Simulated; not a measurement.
BaO (P6_3/mmc) from a database structure, relaxed with r2SCAN, was run under altered settings. All numbers are computed, without spin polarisation but where a row says otherwise.

```
Ba O
1.0
     3.78676    0.00000    0.00000
    -1.89338    3.27943    0.00000
     0.00000    0.00000    6.61673
Ba O
2 2
Direct
  0.33333 0.66667 0.25000
  0.66667 0.33333 0.75000
  0.00000 0.00000 0.50000
  0.00000 0.00000 0.00000
```

The base run's other keys:
```yaml
kpoints:
  mp_grid: { grid: [6, 6, 2] }
hamiltonian:
  xc: hse06
scf:
  occupations: { method: fixed }
  n_extra_bands: 5
```

It takes 13 iterations with 1607 plane waves at 420 eV and 14 k points, and leaves a mean stress of -0.43 GPa. The gap over this mesh is 3.806 eV. It ran on 4 threads of Arm Neoverse N1, with other jobs on the host.

Outcomes, with energy and stress as changes against the base:
```
                                     setting    outcome  ΔF (meV/atom)  Δ mean stress (GPa)  gap on the mesh (eV)  iterations  wall time
                   hamiltonian.xc: cam_b3lyp  converged              –                 +1.6                 6.921          20       35 s
    PBE hybrid, exx coeff 0.4, omega 0.5 1/Å  converged              –                 -0.6                 3.641          13       29 s
PBE hybrid, exx coeff 0.35, omega 0.2078 1/Å  converged              –                 -0.7                 4.351          14       30 s
                            basis.xc_grid: 1  converged            0.0                  0.0                 3.806          13       28 s
```
A dash marks a value that wasn't obtained or can't be compared. Stress is positive in compression. The base took 30 s. The base's mesh is coarse for a hybrid, so its own values aren't converged.

- hamiltonian.xc: cam_b3lyp. The mean stress moves by +1.6 GPa and the gap on the mesh by +3.114 eV (to 6.921). It's another functional on the same cell, so totals aren't comparable.
- PBE hybrid, exx coeff 0.4, omega 0.5 1/Å. That is 40 % exact exchange, screened with ω = 0.5 1/Å, against HSE06's 25 % screened at 0.208 1/Å. The mean stress moves by -0.6 GPa and the gap on the mesh by -0.165 eV (to 3.641). Totals of different functionals aren't comparable.
- PBE hybrid, exx coeff 0.35, omega 0.2078 1/Å. That is 35 % exact exchange, screened with ω = 0.2078 1/Å, against HSE06's 25 % screened at 0.208 1/Å. The mean stress moves by -0.7 GPa and the gap on the mesh by +0.545 eV (to 4.351). Totals of different functionals aren't comparable.

Within 1 meV an atom, 0.1 GPa and 0.005 eV of the base stay: basis.xc_grid: 1.

The runs are scalar-relativistic, without spin-orbit coupling.

The stress of a hybrid is loosely converged in these runs.

The meshes of the hybrids are coarse, so their gaps aren't converged to the digits shown.
